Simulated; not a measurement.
Runs of the program on WS2. The cell holds a slab with vacuum, 3 atoms: a = 3.184 Å, b = 3.184 Å, c = 16.951 Å, α = 90.00°, β = 90.00°, γ = 120.00°.

```tsv
task	level	cell	k mesh	cutoff (eV)	smearing	points for each segment of the path	mesh quality	gap on the mesh (eV)	relaxed volume (Å³/atom)	largest force (eV/Å)
relaxation of cell and atoms	BLYP+D3(BJ)	relaxed	10 × 10 × 2	420	fermi-dirac 0.05 eV	-	not flagged	(b)	18.94	-
band structure	HSE06	as given	5 × 5 × 1	420	fermi-dirac 0.05 eV	4	coarse	-	-	0.23
relaxation of cell and atoms	revPBE	relaxed	10 × 10 × 2	420	fermi-dirac 0.05 eV	-	not flagged	1.94	50.30	0.01
band structure	HSE03	as given	5 × 5 × 1	420	fermi-dirac 0.05 eV	4	coarse	-	-	0.20
band structure	PBEsol0	as given	5 × 5 × 1	420	fermi-dirac 0.05 eV	4	coarse	-	-	0.48
relaxation of cell and atoms	BLYP	relaxed	10 × 10 × 2	420	fermi-dirac 0.05 eV	-	not flagged	(a)	52.03	-
relaxation of cell and atoms	BLYP+D4	relaxed	10 × 10 × 2	420	fermi-dirac 0.05 eV	-	not flagged	2.01	50.04	-
band structure	BLYP	as given	10 × 10 × 2	420	fermi-dirac 0.05 eV	14	not flagged	1.98	-	0.75
band structure	r2SCAN	as given	10 × 10 × 2	500	fermi-dirac 0.05 eV	14	not flagged	2.09	-	0.02
band structure	HSEsol	as given	5 × 5 × 1	420	fermi-dirac 0.05 eV	4	coarse	-	-	(c)
band structure	revPBE	as given	10 × 10 × 2	420	fermi-dirac 0.05 eV	14	not flagged	1.99	-	0.39
Born charges and dielectric tensor	LDA	as given	10 × 10 × 2	420	fixed	-	not flagged	1.97	-	-
```

Alike in all rows: potentials or basis built-in PAW; no spin polarisation.

Q: Estimate the missing entries.

A: (a) 1.63; (b) 1.16; (c) 0.47.

Caveats: some runs use coarse meshes; spin-orbit coupling is left out, which moves the levels of the heavy elements; the PAW data sets come from PBE, with cores solved anew for the run's functional, which leaves a small shift of forces and pressure; the plane-wave basis is chosen anew once the cell has moved, so the energies of steps on either side of that aren't comparable (some runs); the thresholds are loose for stress (some runs); the k mesh misses the band edges, so the gap on the mesh is wider than the one along the path (some runs); the volume moved by over 15 % (some runs).

A k mesh can miss the band edges, and the runs leave out spin-orbit coupling on W.

Runs at the PBE level aren't shown here.

Run times: 12 timed runs behind this (inputs of 3 atoms) took 19 s to 7.2 min of wall time each (median 68 s), on 2 threads of Intel Xeon at 2.5 GHz (Skylake/Cascade Lake). Among them: BLYP band structure, 19 s; BLYP+D4 cell relaxation, 27 s; revPBE band structure, 32 s; BLYP+D3(BJ) cell relaxation, 3.2 min; HSE03 band structure, 6.4 min; PBEsol0 band structure, 7.2 min. Launch command: `dft run input.yaml --threads 2 --pin off --max-ram 5632MiB --backend cpu --events-out ev --progress --plain --runs-dir out`. Each time covers all that its run computed. The hosts were shared with other jobs. The program was a development build.
